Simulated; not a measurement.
Charge transition levels of the C on the N site in GaN, term by term

Method: DFT r2SCAN, scalar-relativistic, plane waves, PAW. Settings: 500 eV cutoff, 2×2×2 k-mesh, shifted by half a step, Gaussian smearing of 0.01 eV, collinear spin in charge 0 alone.

Host crystal, relaxed:

```
CELL_PARAMETERS angstrom
3.18310 0.00000 0.00000
-1.59155 2.75664 0.00000
0.00000 0.00000 5.18358
ATOMIC_POSITIONS crystal
Ga 0.66667 0.33333 0.49911
Ga 0.33333 0.66667 0.99911
N 0.66667 0.33333 0.87589
N 0.33333 0.66667 0.37589
```

The C on the N site was set at (0.667, 0.333, 0.876) of the host cell, in a supercell of 36 sites (409 Å³), relaxed at fixed cell in each charge q, from a start with the atoms near it displaced at random. The host's Kohn–Sham gap is 2.35 eV and its static dielectric constant 9.9 (mean). For each charge: the supercell's free energy over the neutral one with q electrons exchanged at the valence band top, F(q) − F(0) + qE_v; the image-charge term; and the term that aligns the potential far from the defect with the host's.

With moments and this functional the run may sit in a state above the lowest one.

| q | F(q) − F(0) + qE_v (eV) | image charge (eV) | alignment (eV) |
| --- | --- | --- | --- |
| 0 | 0.000 | 0.000 | 0.000 |
| -1 | 0.265 | 0.279 | -0.023 |

Task: Add the terms and find the levels between neighbouring charges, ε(q/q′) = [A(q′) − A(q)]/(q − q′), with and without the two corrections.

Result: A(q): 0.000 eV for 0, 0.522 eV for -1.
```csv
level,corrected (eV over E_v),uncorrected (eV)
(0/-1),0.52,0.27
```

As a check, a point charge in a simple cubic cell of this volume has q²αe²/(2εL) = 0.278 q² eV (e² = 14.40 eV Å, α = 2.837, L = 7.43 Å); the shape of the real cell and the anisotropy of ε can change it somewhat. The term grows as q², so it pushes donor levels down and acceptor levels up. The program doubts the alignment for q = -1, so levels beside it are uncertain by about that term.

Task: Which of these charges is lowest with the Fermi level at the valence band top, at mid-gap and at the conduction band bottom?

Result: The line A(q) + qE_F that lies lowest gives the charge: 0 at E_F = 0.00 eV, -1 at E_F = 1.18 eV, -1 at E_F = 2.35 eV. Charges beyond those computed could lie lower near the band edges.

Task: The neutral defect forms at 3.81 eV with atoms taken from and returned to the elements. What are the formation energies at those three Fermi levels, and what share of sites would hold the defect at 1200 K with E_F at mid-gap, if the host still stood at that temperature?

Result: E_f = E_f(0) + A(q) + qE_F = 3.81, 3.15, 1.98 eV. In the dilute limit the share is exp(−E_f/k_BT) = exp(−3.152/0.1034) = 5.8×10⁻¹⁴, leaving out degeneracy and vibrational entropy. Both elements stand at their elemental potentials, a limit that the host or competing compounds often put out of reach. The small cell and the narrow Kohn–Sham gap leave errors of tenths of an eV or more, which change the share by orders of magnitude.

Cost: 3 runs of about 69 core-minutes in all, on Intel Xeon Processor @ 2.50GHz (Skylake/Cascade Lake) (shared hosts).